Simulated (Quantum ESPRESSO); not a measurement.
CuO (Tenorite) under changes of volume

One of the cells (10.163 Å³/atom); the others are scaled copies at fixed shape and fractional positions:

```
Cu O
1.0
     2.34465   -1.71340    0.00000
     2.34465    1.71340    0.00000
    -0.86055    0.00000    5.05944
Cu O
2 2
Direct
  0.49680 0.00320 0.50000
  0.00320 0.49680 0.00000
  0.40560 0.57140 0.75370
  0.57140 0.40560 0.25370
```

```yaml
Program: Quantum ESPRESSO 7.5
Functional: PBEsol
Potentials_or_basis: GBRV 1.5 PBEsol
Cutoff: 762 eV
Density_cutoff: 6095 eV
k_mesh: 7 × 7 × 4
Occupations: fermi-dirac, width 0.05 eV
Spin: no spin polarisation
```

| volume (Å³/atom) | energy over the lowest point (meV/atom) | pressure (GPa) | largest force (eV/Å) |
| --- | --- | --- | --- |
| 9.553 | ? | ? | ? |
| 9.756 | 5.49 | 5.8 | 0.866 |
| 9.959 | 0.21 | 1.6 | 0.798 |
| 10.163 | 0.00 | -2.2 | 0.769 |
| 10.366 | 4.29 | -5.6 | 0.761 |
| 10.569 | 12.58 | -8.5 | 0.758 |
| 10.772 | 24.45 | -11.0 | 0.761 |

Question: What does the run at 9.553 Å³/atom give?

Answer: Energy over the lowest point 16.41 meV/atom; pressure 10.6 GPa; largest force 0.938 eV/Å.

Worked out: A Birch-Murnaghan fit of order 3 (a polynomial in V^(-2/3)) to the other rows has its minimum at 10.07 Å³/atom with B0 = V·E''(V) = 185 GPa and B' = 4.7 at fixed shape and positions, which overstates the stiffness. It gives 16.43 meV/atom at 9.553 Å³/atom, against the run's 16.41, and -dE/dV = 11.1 GPa, against 10.6.

Energies are extrapolated to zero smearing.

Caveats: the run has no spin polarisation.

Cost: 7 timed runs behind this (PBEsol single point; inputs of 4 atoms) took 71 to 96 s of wall time each (median 93 s), on one thread of Arm Neoverse V1. Launch command: `OMP_NUM_THREADS=1 pw.x -in pw.in > pw.out`. The hosts were shared with other jobs, which can slow a run.
